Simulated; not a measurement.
## Run times of several calculations on ZrSe3

Cell: 8 atoms, space group P2_1/m, a = 5.410 Å, b = 3.770 Å, c = 9.450 Å, α = 90.00°, β = 97.50°, γ = 90.00°.

All runs are DFT with the program on 1 thread of Arm Neoverse V2 (aarch64; 8 cores open to the job, memory cap 3.0 GiB, no GPU), a shared host.

Problem. Rank the runs by wall time, shortest first.
A. single point, PBE, 420 eV, 8×12×5 k-points, smearing 0.02 eV
B. single point at relaxed positions, r2SCAN, 500 eV, 8×12×5 k-points, smearing 0.02 eV
C. relaxation of the ions, PBE, 420 eV, 8×12×5 k-points, smearing 0.02 eV

Solution. A (2.7 min, 1.4 GiB), B (4.4 min, 1.9 GiB), C (7.1 min, 1.7 GiB).
